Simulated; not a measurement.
TlBr:

```
Tl Br
1.0
     3.98000    0.00000    0.00000
     0.00000    3.98000    0.00000
     0.00000    0.00000    3.98000
Tl Br
1 1
Direct
  0.00000 0.00000 0.00000
  0.50000 0.50000 0.50000
```

Base run:

* Program: an electronic-structure code
* Functional: RPBE
* Potentials or basis: all-electron LAPW, scalar-relativistic
* Cutoff: 136 eV (chosen from the basis error)
* Basis error allowed: 0.001 eV/atom
* k mesh: 7 × 7 × 7
* Occupations: fermi-dirac, width 0.05 eV
* Spin: no spin polarisation

Its results: pressure 3.2 GPa.

The run is repeated on the same cell with these changes: functional from RPBE to PBE; occupations from fermi-dirac, width 0.05 eV to gaussian, width 0.012 eV. What comes out?

Pressure 1.2 GPa.

Timing: of two timed runs behind this (inputs of 2 atoms), the shorter needed 6.7 s of wall time and the longer 9.8 s, on one thread of Arm Neoverse V1. The hosts were shared with other jobs. The program was a development build.
